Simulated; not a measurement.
# YF3: field gradients at two levels of theory

Cell: a computed structure from the Materials Project (it need not be an observed phase), atoms as given.

Space group Pnma (No. 62); a = 6.3882, b = 6.8562, c = 4.3554 Å.

| site | Wyckoff | site symmetry | x | y | z |
| --- | --- | --- | --- | --- | --- |
| Y | 4c | .m. | 0.6308 | 0.7500 | 0.9367 |
| F5 | 8d | 1 | 0.1655 | 0.4371 | 0.3814 |
| F9 | 4c | .m. | 0.5218 | 0.2500 | 0.5860 |

One atom of each set is listed.

First run. Level of theory: DFT, PBE, plane waves and PAW, scalar-relativistic, 420 eV cutoff, Γ-centred 3×3×5 k-points, Fermi–Dirac smearing 0.02 eV.

```
site  V_zz (10²¹ V/m²)     η
   Y              6.56  0.45
  F5             -5.25  0.49
  F9             -5.62  0.39
```

Second run. The same atoms and settings, except that the gradients are read without the response of the frozen cores to their surroundings (frozen_core: stored), which the first run includes.

Task: Given the first result, estimate the second.

Result: 

```csv
site,V_zz,η,change of V_zz
Y,6.44,0.45,-0.12
F5,-5.37,0.49,-0.12
F9,-5.75,0.39,-0.13
```

The largest change of V_zz is on F9, from -5.62 to -5.75. In per cent, |V_zz| changes by -2 on Y, +2 on F (all sites that start above 0.5).

Without spin–orbit coupling (the program notes it for Y) the gradients can shift by some per cent, and by up to a factor of two, as the program warns.

Time and hardware: two timed runs behind this (inputs of 16 atoms) took 19 s of wall time each, on one thread of Arm Neoverse V1. Launch command: `dft run input.yaml --threads 1 --pin off --max-ram 2560MiB --backend cpu --events-out ev --progress --plain --runs-dir out`. The hosts were shared with other jobs. The program was a development build.
